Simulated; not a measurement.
CuO:

```xyz
4
Lattice="2.3056 -1.7296 0.0728 2.3158 1.7435 0.0481 -0.7081 -0.0390 5.1291" Properties=species:S:1:pos:R:3 pbc="T T T"
Cu    1.1008    0.8093    0.3341
Cu    1.1067   -0.5643    2.4735
O     1.8111   -0.4788    1.4095
O     1.8512    0.1962    3.6580
```

The cell isn't the ideal one: all atoms moved at random, sigma 0.25 Å a component, cell strained at random, sigma 0.03.

Program: an electronic-structure code. Alike in all runs: potentials or basis built-in PAW; no spin polarisation; cell all atoms moved at random, sigma 0.25 Å a component, cell strained at random, sigma 0.03; cutoff (eV) 420; smearing fermi-dirac 0.05 eV. Hardware: 2 threads of Arm Neoverse V1, with other jobs on the host.

Order these runs on this cell by their wall time, lowest first.
A. task single point; level HSE06 form with a typed share of exact exchange; k mesh 6 × 6 × 3; share of exact exchange 0.5; mesh quality not flagged
B. task single point; level HSE06 form with a typed share of exact exchange; k mesh 6 × 6 × 3; share of exact exchange 0; mesh quality coarse
C. task band structure; level PBE; k mesh 10 × 10 × 5; points for each segment of the path 14; mesh quality not flagged

B (5.9 s), C (35 s), A (110 s).

Caveats: some runs use coarse meshes; the cell as given lies far from equilibrium; the run has no spin polarisation (some runs).
